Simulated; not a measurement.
Convergence of ZrZn

```yaml
crystal:
  lattice:
    - [3.33600, 0.00000, 0.00000]
    - [0.00000, 3.33600, 0.00000]
    - [0.00000, 0.00000, 3.33600]
  atoms:
    - { symbol: Zr, position: [0.50000, 0.50000, 0.50000] }
    - { symbol: Zn, position: [0.00000, 0.00000, 0.00000] }
```

Atom numbers follow the list: Zr1, Zn2.

The cell is COD entry 1540230, as deposited and not checked against the literature; nothing was relaxed.

Method: DFT, PBE, all-electron LAPW, scalar-relativistic.

Settings: a Γ-centred 11×11×11 k mesh, Fermi–Dirac smearing of 0.05 eV, basis error target 0.25 meV/atom, no spin polarisation. One setting is then changed at a time.

| k mesh | free energy less the base's (meV/atom) | P (GPa) | cutoff chosen (eV) |
| --- | --- | --- | --- |
| 11×11×11 (base) | 0.0 | 0.23 | 247 |
| 3×3×3 | -84.2 | -0.24 | 247 |
| 6×6×6 | -0.8 | 0.16 | 247 |
| 8×8×8 | -0.7 | 0.26 | 247 |
| 15×15×15 | -0.1 | 0.24 | 247 |

Time and hardware: 5 timed runs behind this (inputs of 2 atoms) took 2.3 to 34 s of wall time each (median 10 s), on one thread (processor not recorded). The program was a development build.
